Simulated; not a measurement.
# Structure search for BiTe

Method: DFT PBE, scalar-relativistic, plane waves, PAW. Settings: cutoff 420 eV, Γ-centred meshes spaced at most about 0.3 Å⁻¹, and about 0.25 Å⁻¹ or finer for metals (2π included), Gaussian smearing. No spin polarisation.

Formation energies are uncorrected and refer to the elements' standard structures at the same level.

Temperature and zero-point effects are left out. The comparison covers the computed candidates alone. For metals, differences of a few meV/atom aren't resolved. No dispersion correction is applied, so the spacing and binding between layers, chains or molecules are poorly described (P-3m1), and this can change margins and order among such cells. These runs have no spin–orbit coupling, which can matter for Bi and Te. In R-3m, Fm-3m, P-6m2, P6/mmm, F-43m an odd number of electrons in the primitive cell allows no gap without spin; a larger cell or a magnetic state could open one. The reference form of Te is held partly by dispersion forces, which this level lacks.

Invented guesses and database cells were relaxed alike, and ends that match in structure were merged. ΔE counts from the first row. Coordination counts Te atoms around Bi (those within 1.25 times the shortest such distance or 1.15 times the sum of covalent radii; the shortest distance is added where it is long for a bond; a slash parts the counts of unlike sites). The ends were matched against large subsets of the Crystallography Open Database and the Materials Project, so a missing match doesn't prove that a structure is unreported.

```tsv
#	reached from	type and space group	atoms	Å³/atom	coordination	ΔE (meV/atom)	gap on mesh (eV)	in databases
1	a cell as deposited in COD	P-3m1 (No. 164)	12	36.3	Bi 3 from 3.7 Å/6	0	0.00	COD
2	a Materials Project cell	R-3m (No. 166)	2	33.7	Bi 6	126	0.00	Materials Project
3	a cell as deposited in COD	rock salt, Fm-3m (No. 225)	2	34.4	Bi 6	128	0.00	COD
4	nickel arsenide type (P6_3/mmc)	nickel arsenide, P6_3/mmc (No. 194)	4	35.5	Bi 6	179	0.00	no match
5	random cell	tungsten carbide, P-6m2 (No. 187)	2	33.1	Bi 6	203	0.00	no match
6	hexagonal BN type (P6_3/mmc)	P6_3/mmc (No. 194)	4	42.3	Bi 5	291	0.00	no match
7	random cell	P6/mmm (No. 191)	2	32.5	Bi 2	296	0.00	no match
8	zinc blende type (F-43m)	zinc blende, F-43m (No. 216)	2	47.2	Bi 4	372	0.00	no match
```

The lowest: Space group P-3m1 (No. 164), trigonal, a = 4.481 Å, c = 25.073 Å. Bi on its first site is surrounded by 3 Te at 3.09 Å and 3 Te at 3.30 Å; Bi on its second site has 6 Te at 3.11–3.28 Å; Bi on its third site has 3 Bi at 3.08 Å and 3 Te at 3.71 Å; around Te on its first site lie 3 Bi at 3.09 Å; Te on its second site has 6 Bi at 3.28–3.30 Å; 1 more site not described. Its energy over the elements is −0.20 eV/atom. It is a structure that the Crystallography Open Database (COD) lists.

```
Bi Te
1.0
     4.48057    0.00000    0.00000
    -2.24029    3.88029    0.00000
     0.00000    0.00000   25.07280
Bi Te
6 6
Direct
  0.00000 0.00000 0.12968
  0.00000 0.00000 0.87032
  0.33333 0.66667 0.29187
  0.66667 0.33333 0.70813
  0.66667 0.33333 0.46666
  0.33333 0.66667 0.53334
  0.33333 0.66667 0.06204
  0.66667 0.33333 0.93796
  0.66667 0.33333 0.21134
  0.33333 0.66667 0.78866
  0.00000 0.00000 0.36058
  0.00000 0.00000 0.63941
```

The second: Space group R-3m (No. 166), trigonal, a = 4.850 Å, c = 9.919 Å. Bi is surrounded by 6 Te at 3.25 Å; Te has 6 Bi at 3.25 Å. Counting Te atoms around Bi, the first has Bi 3 from 3.7 Å/6 and the second has Bi 6. Cells relaxed within their symmetry can be saddle points.

```cif
data_structure
_symmetry_space_group_name_H-M 'R-3m:H'
_symmetry_Int_Tables_number 166
_cell_length_a 4.8498
_cell_length_b 4.8498
_cell_length_c 9.9186
_cell_angle_alpha 90.000
_cell_angle_beta 90.000
_cell_angle_gamma 120.000
_cell_volume 202.04
loop_
_atom_site_label
_atom_site_type_symbol
_atom_site_symmetry_multiplicity
_atom_site_Wyckoff_symbol
_atom_site_fract_x
_atom_site_fract_y
_atom_site_fract_z
_atom_site_occupancy
Bi1 Bi 3 a 0.00000 0.00000 0.00000 1
Te1 Te 3 b 0.33333 0.66667 0.16667 1
```

Some candidate types were left out of the draw beforehand, so a known form may be missing.
